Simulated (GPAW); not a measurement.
MoW:

```
W Mo
1.0
     1.57928   -2.23430    0.00000
     1.57928    2.23430    0.00000
     0.00000    0.00000    4.48659
W Mo
1 1
Direct
  0.50000 0.50000 0.50000
  0.00000 0.00000 0.00000
```

The cell comes from a database or a generator and needn't be the stable form of this composition.

| Item | Value |
| --- | --- |
| Program | GPAW 26.7.0 |
| Task | single point |
| Functional | PBE |
| Potentials or basis | GPAW PAW data sets (gpaw-data 1.2.1) |
| Cutoff | 600 eV |
| Basis | pw |
| k mesh | 10 × 10 × 6 |
| Occupations | fermi-dirac, width 0.05 eV |
| Spin | no spin polarisation |

On this cell: pressure 2.2 GPa; largest force under 0.003 eV/Å; band gap on the k mesh none (metal or under the smearing width).

The same run follows on a disturbed copy (atoms moved at random, drawn with an rms of 0.05 Å):

```
W Mo
1.0
     1.57928   -2.23430    0.00000
     1.57928    2.23430    0.00000
     0.00000    0.00000    4.48659
W Mo
1 1
Cartesian
  1.6183 0.0212 2.2719
  0.0167 -0.0082 0.0512
```

What does the disturbed cell give?

The energy (extrapolated to zero smearing) moves by +3.9 meV/atom; pressure 2.4 GPa; largest force 0.398 eV/Å; band gap on the k mesh none (metal or under the smearing width).

Forces on the atoms (eV/Å):
```
W   -0.103 -0.192  0.332
Mo   0.103  0.192 -0.332
```

Stress tensor (GPa, compression positive):
```
 3.25  0.00 -0.04
 0.00  2.31 -0.09
-0.04 -0.09  1.50
```

Of two timed runs behind this (PBE single point; inputs of 2 atoms), the shorter needed 54 s of wall time and the longer 2.1 min, on one thread of Arm Neoverse V2. The hosts were shared with other jobs, which can slow a run.
